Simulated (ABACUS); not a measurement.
TaCuN2:

```xyz
4
Lattice="1.5680 0.9053 5.8127 -1.5680 0.9053 5.8127 0.0000 -1.8106 5.8127" Properties=species:S:1:pos:R:3 pbc="T T T"
Ta    0.0000    0.0000    8.7190
Cu    0.0000    0.0000    0.0000
N     0.0000    0.0000   15.3629
N     0.0000    0.0000    2.0751
```

* Program: ABACUS 3.10.1
* Task: single point
* Functional: PBEsol
* Potentials or basis: PseudoDojo NC SR 0.4.1 PBEsol standard
* Cutoff: 1252 eV
* Density cutoff: 5007 eV
* Basis: plane waves
* k mesh: 10 × 10 × 10
* Occupations: fermi-dirac, width 0.05 eV
* Spin: no spin polarisation

On this cell: pressure 16.6 GPa; largest force 6.323 eV/Å; band gap on the k mesh 0.95 eV, indirect (least direct gap 1.40 eV).

The same run follows on a disturbed copy (atoms moved at random, drawn with an rms of 0.05 Å):

```
Ta Cu N
1.0
     1.56800    0.90529    5.81267
    -1.56800    0.90529    5.81267
     0.00000   -1.81057    5.81267
Ta Cu N
1 1 2
Direct
  0.48658 0.52746 0.48767
  0.99817 0.00461 0.00294
  0.88661 0.88414 0.87167
  0.13081 0.10698 0.12200
```

What changes?

The energy moves by +51.8 meV/atom; pressure 19.2 GPa; largest force 6.954 eV/Å; band gap on the k mesh 1.14 eV, indirect (least direct gap 1.34 eV).

Forces on the atoms (eV/Å):
```
Ta   1.393 -0.451  0.245
Cu   0.118  0.015 -0.116
N   -0.158 -0.379  6.644
N   -1.353  0.815 -6.772
```

Stress tensor (GPa, compression positive):
```
29.05 -1.83  3.08
-1.83 25.43 -3.10
 3.08 -3.10  3.17
```

Caveats: spin-orbit coupling is left out, which moves the levels of the heavy elements; so large a pressure means that the cell lies far from this level's equilibrium, or that cutoff or potentials fall short (some runs); forces of over 1 eV/Å show positions far from the minimum, so gaps and moduli don't describe the material at rest (some runs).

A k mesh can miss the band edges.

Cost: of two timed runs behind this (PBEsol single point; inputs of 4 atoms), the shorter took 4.3 min of wall time and the longer 24 min, on 4 MPI ranks of AMD EPYC 7R43 (Zen 3). Launch command: `OMP_NUM_THREADS=1 mpirun -np 4 abacus > log`. The hosts were shared with other jobs.
